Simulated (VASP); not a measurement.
A run of VASP 6.6.1:

Contents of INCAR:

```
SYSTEM = MgS3
PREC = Accurate
ENCUT = 520
EDIFF = 1E-6
ISMEAR = 0
SIGMA = 0.1
LREAL = .FALSE.
LASPH = .TRUE.
NELM = 100
ALGO = Fast
ISIF = 2
LWAVE = .FALSE.
LCHARG = .FALSE.
GGA = PE
NBANDS = 18
```

File KPOINTS:

```
regular mesh
0
G
  10 10 12
  0 0 0
```

The input POSCAR:

```
MgS3
1.0
    4.1882431067      0.0000000000      0.0000000000
    0.0000000000      4.8728569426      0.0000000000
    0.0000000000      0.0000000000      3.6555670274
Mg S
1 3
Direct
    0.0000000000      0.5000000000      0.0358617893
    0.5000000000      0.0000000000      0.6036131744
    0.0000000000      0.0000000000      0.2860985640
    0.5000000000      0.5000000000      0.7410974723
```

Potentials or basis: VASP PAW PBE potentials, release 64 (Mg, S).

Command:

```bash
$ cat potpaw_PBE.64/Mg/POTCAR potpaw_PBE.64/S/POTCAR > POTCAR
$ mpirun -np 1 vasp_std > vasp.out
```

Hardware: 1 thread of AMD EPYC 9R45 96-Core Processor (Zen 5), on a shared host.

Q: Estimate the wall time of this run.

A: It took 110 s on 1 thread of AMD EPYC 9R45 96-Core Processor (Zen 5), on a shared host, peak memory 0.37 GiB. Counts: scf iterations 13, k points 252.
